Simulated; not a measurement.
Cs2CdCl4:

```xyz
7
Lattice="-2.6300 2.6300 8.4400 2.6300 -2.6300 8.4400 2.6300 2.6300 -8.4400" Properties=species:S:1:pos:R:3 pbc="T T T"
Cs    0.0000    0.0000   10.8538
Cs    0.0000    0.0000    6.0262
Cd    0.0000    0.0000    0.0000
Cl    2.6300    0.0000    0.0000
Cl    0.0000    2.6300    0.0000
Cl    0.0000    0.0000   14.3649
Cl    0.0000    0.0000    2.5151
```

Base run:

```yaml
Program: an electronic-structure code
Functional: PBE
Potentials_or_basis: all-electron LAPW, scalar-relativistic
Cutoff: 238 eV (chosen from the basis error)
Basis_error_allowed: 0.002 eV/atom
k_mesh: 7 × 7 × 7
Occupations: fermi-dirac, width 0.05 eV
Spin: no spin polarisation
```

Its results: band gap on the k mesh 3.48 eV, indirect (least direct gap 3.97 eV); pressure 1.8 GPa; largest force 0.608 eV/Å.

Task: The run is repeated on the same cell with these changes: functional from PBE to r2SCAN. What comes out?

Result: Band gap on the k mesh 4.14 eV, indirect (least direct gap 4.63 eV); pressure 1.0 GPa; largest force 0.517 eV/Å.

r2SCAN gives the wider gap, since meta-GGAs in the generalised Kohn-Sham scheme recover part of the derivative discontinuity.

Caveats: spin-orbit coupling is left out, which moves the levels of the heavy elements; the mesh misses the band edges, which the band path finds closer together.

Wall times with 7 atoms in the input: PBE band structure, 58 s; r2SCAN band structure, 58 s. They ran on 4 threads of Arm Neoverse V2. Launch command: `dft run input.yaml --threads 4 --pin off --max-ram 12288MiB --backend cpu --events-out ev --progress --plain --runs-dir out`. Each time covers all that its run computed. The hosts were shared, so the times are rough. The program was a development build.
